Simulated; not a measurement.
# Substitutions in Ag

These are results of DFT r2SCAN, scalar-relativistic, plane waves, PAW, not measurements. Settings: 500 eV cutoff, 18×18×10 k-mesh, Gaussian smearing of 0.10 eV, no spin polarisation.

Reference structure (relaxed):

Space group P6_3/mmc (No. 194). a = 2.904 Å, b = 2.904 Å, c = 4.748 Å, α = 90.00°, β = 90.00°, γ = 120.00°
```tsv
atom	site	symmetry	x	y	z
Ag	2c	-6m2	0.3333	0.6667	0.2500
```

Each substitution replaces an element on all its sites; cell and atoms are then relaxed within the symmetry of the start. The crystals needn't be the stable forms of their compositions. Lengths are those of the primitive cell. Mesh and smearing follow each crystal's size and gap, and all runs are without spin polarisation.

Energies of formation count from the elements' standard states in the same functional (gases as molecules, bromine and mercury as crystals, carbon as graphite, phosphorus as black phosphorus), at zero temperature and without zero-point motion.

Spin-orbit coupling is left out, which matters for the bands and energies of heavy elements.

| formula | V (Å³/atom) | a (Å) | b (Å) | c (Å) | gap (eV) | space group | ΔH_f (eV/atom) |
| --- | --- | --- | --- | --- | --- | --- | --- |
| Ag | 17.33 | 2.904 | 2.904 | 4.748 | metal | P6_3/mmc (194) | 0.007 |

Task: After Ag→Au, what comes out?

Result: Au: the volume per atom goes up by 0.26 Å³ to 17.59 Å³ (+1.5 %), it is a metal, the formation energy is 0.010 eV/atom against 0.007 before, space group P6_3/mmc (194).

Task: What does Ag→Pd do to the volume, the gap and the stability?

Result: Pd: the volume per atom goes down by 2.33 Å³ to 15.00 Å³ (-13.5 %), it is a metal, the formation energy is 0.047 eV/atom against 0.007 before, space group P6_3/mmc (194).

Task: What does Ag→Li do to the volume, the gap and the stability?

Result: Li: the volume per atom increases by 3.66 Å³ to 20.99 Å³ (+21.1 %), it is a metal, the formation energy is -0.002 eV/atom against 0.007 before, space group P6_3/mmc (194).

Task: Predict the relaxed crystal after Ag→Na.

Result: Na: the volume per atom rises by 20.45 Å³ to 37.78 Å³ (+118.0 %), it is a metal, the formation energy is -0.003 eV/atom against 0.007 before, space group P6_3/mmc (194).

Task: After Ag→Cu, what comes out?

Result: Cu: the volume per atom falls by 5.88 Å³ to 11.46 Å³ (-33.9 %), it is a metal, the formation energy is 0.011 eV/atom against 0.007 before, space group P6_3/mmc (194).

Task: Predict the relaxed crystal after Ag→Tl.

Result: Tl: the volume per atom goes up by 12.86 Å³ to 30.19 Å³ (+74.2 %), it is a metal, the formation energy is -0.001 eV/atom against 0.007 before, space group P6_3/mmc (194).

Run times: 14 of the runs behind this took 5.4 to 34 s of wall time each (median 17 s), on one thread of AMD EPYC 9R45 (Zen 5), where recorded. Launch command of the longest: `dft run input.yaml --threads 1 --pin off --max-ram 2560MiB --backend cpu --events-out ev --progress --plain --runs-dir out`. Some hosts were shared, so the times are rough. The program was a development build.
